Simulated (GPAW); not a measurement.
Runs of GPAW 26.7.0 on AlN. It takes space group P6_3mc (No. 186, hexagonal). The conventional cell has a = 3.113 Å, b = 3.113 Å, c = 4.981 Å, α = 90.00°, β = 90.00°, γ = 120.00°. Al (site symmetry 3m) has 4 N at 1.89 Å as nearest neighbours. Around N (site symmetry 3m) lie 4 Al at 1.89 Å. 

```csv
task,level,potentials or basis,cell,k mesh,cutoff (eV),maxiter,optimizer,fmax,max steps,target pressure,gap on the mesh (eV),pressure (GPa),relaxed volume (Å³/atom),largest force (eV/Å)
relaxation of cell and atoms,RPBE,"the program's PAW data sets (release 1.2.1) made for this functional, pw",relaxed,7 × 7 × 4,800,150,BFGS,0.01 eV/Å,40,-,3.88,0.1,(c),-
relaxation of cell and atoms,MS2,"GPAW PAW data sets (gpaw-data 1.2.1), pw",relaxed,7 × 7 × 4,800,150,FIRE,0.02 eV/Å,60,-,4.56,-0.1,(b),0.02
relaxation of cell and atoms,LDA,"the program's PAW data sets (release 1.2.1) made for this functional, pw",relaxed to -1 GPa,7 × 7 × 4,800,150,BFGS,0.02 eV/Å,60,-1 GPa,4.38,-1.0,-,0.01
single point,BLYP,"PAW data sets generated in the run's folder for this functional, pw",as given,8 × 8 × 5,600,80,-,-,-,-,4.53,0.4,-,(a)
phonons,OLYP+D4,"PAW data sets generated in the run's folder for this functional, pw",atoms relaxed,10 × 10 × 6,680,150,-,-,-,-,4.31,-11.8,-,-
```

Alike in all rows: no spin polarisation; smearing fermi-dirac 0.05 eV.

Task: Fill in the values left out.

Result: (a) 0.12; (b) 10.45; (c) 10.88.

Caveats: the real-space grid changes only in steps as the cell moves (some runs); the cutoff is short for stress and forces, so pressures can be off by a GPa or more (some runs); the PAW data sets were made with another functional, which shifts forces and pressure a little (some runs); the cell is more than 3 GPa from zero pressure, which shifts response properties (some runs); the LO-TO splitting is left out (some runs).

A k mesh can miss the band edges.

Wall time of the runs: BLYP single point (4 atoms), 14 s; LDA cell relaxation (4 atoms), 84 s; RPBE cell relaxation (4 atoms), 2.9 min; MS2 cell relaxation (4 atoms), 10 min; OLYP+D4 phonon run, 11 min. They ran on one thread of various Arm Neoverse and Intel Xeon processors. This isn't a like-for-like benchmark. The hosts were shared with other jobs.
